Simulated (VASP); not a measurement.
CsCdF3:

```xyz
5
Lattice="4.4868 0.0000 0.0000 0.0000 4.4868 0.0000 0.0000 0.0000 4.4868" Properties=species:S:1:pos:R:3 pbc="T T T"
Cs    0.0000    0.0000    0.0000
Cd    2.2434    2.2434    2.2434
F     0.0000    2.2434    2.2434
F     2.2434    0.0000    2.2434
F     2.2434    2.2434    0.0000
```

The cell is a database's computed one.

Base run:

- Program: VASP 6.6.1
- Functional: PBE
- Potentials or basis: VASP PAW PBE potentials, release 64 (Cs_sv, Cd, F)
- Cutoff: 520 eV
- k mesh: 4 × 4 × 4
- Occupations: fermi-dirac, width 0.02 eV
- Spin: no spin polarisation

Its results: band gap on the k mesh 3.34 eV, indirect (least direct gap 4.44 eV); pressure 3.0 GPa.

Q: The run is repeated on the same cell with these changes: k mesh from 4 × 4 × 4 to 4 × 4 × 4, shifted. What comes out?

A: Band gap on the k mesh 4.40 eV, indirect (least direct gap 5.16 eV); pressure 3.0 GPa.

Caveats: spin-orbit coupling is left out, which moves the levels of the heavy elements.

A k mesh can miss the band edges.

Timing: of two timed runs behind this (inputs of 5 atoms), the shorter took 30 s of wall time and the longer 37 s, on one MPI rank of Intel Xeon Platinum 8375C (Ice Lake). Launch command: `mpirun -np 1 vasp_std > vasp.out`. The hosts were shared, so the times are rough.
